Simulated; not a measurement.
**ZnNi under pressure**

Computed with DFT PBEsol, scalar-relativistic, plane waves, PAW. Cutoff 420 eV, 14×14×14 k-points (Γ-centred), Fermi-Dirac smearing of 0.15 eV. No spin polarisation. Phonons by linear response, acoustic sum rule imposed.

Relaxed structure:
```cif
data_structure
_symmetry_space_group_name_H-M 'P 1'
_symmetry_Int_Tables_number 1
_cell_length_a 2.8429
_cell_length_b 2.8429
_cell_length_c 2.8429
_cell_angle_alpha 90.000
_cell_angle_beta 90.000
_cell_angle_gamma 90.000
_cell_volume 22.98
loop_
_atom_site_label
_atom_site_type_symbol
_atom_site_fract_x
_atom_site_fract_y
_atom_site_fract_z
_atom_site_occupancy
Zn1 Zn 0.50000 0.50000 0.50000 1
Ni1 Ni 0.00000 0.00000 0.00000 1
```

In a metal, frequencies and elastic constants depend on the k mesh and the smearing, soft modes and shear constants most. Spin polarisation was left out, and a magnetic state may lie lower.

Optical modes at Γ (cm⁻¹) at zero pressure: 251.

Under hydrostatic pressure the same modes lie at 268 cm⁻¹. What is the pressure, and how much has the cell shrunk?

Results:

6 GPa; the volume is 3.2 % smaller.

Of two timed runs behind this (PBEsol phonon), the shorter needed 30 s of wall time and the longer 31 s, on one thread of Arm Neoverse V2. Launch command: `dft run input.yaml --threads 1 --pin off --max-ram 3072MiB --backend cpu --events-out ev --progress --plain --runs-dir out`. The hosts were shared, and the program was a development build.
